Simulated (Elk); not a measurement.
In: equation of state with LDA

The system is In.

```
In
1.0
    -1.62547    1.62547    2.47370
     1.62547   -1.62547    2.47370
     1.62547    1.62547   -2.47370
In
1
Direct
  0.00000 0.00000 0.00000
```

* Program: Elk 11.2.3 (patched build)
* Task: equation of state
* Functional: LDA
* Potentials or basis: APW+lo converged
* rgkmax: 10
* k mesh: 11 × 11 × 11
* Occupations: fermi-dirac, width 0.05 eV
* Spin: no spin polarisation

```json
{
  "Equilibrium volume": "24.61 Å³/atom (rough: see the caveat)",
  "Bulk modulus at fixed shape and positions": "49 GPa (rough)"
}
```

Energy against volume, from the lowest point:
```
volume (Å³/atom)  energy (meV/atom)
          24.575               0.00
          25.098               1.35
          25.621               5.76
          26.144              12.79
          26.666              22.14
          27.189              33.54
          27.712              46.77
```

All runs of the series together: 4.5 min on 2 threads of Arm Neoverse V2 (shared host).

Caveat: the minimum lies near or beyond the end of the volumes run; the cell was scaled at fixed shape and fractional positions, which overstates the stiffness of a crystal with free parameters, most of all of layers and chains.
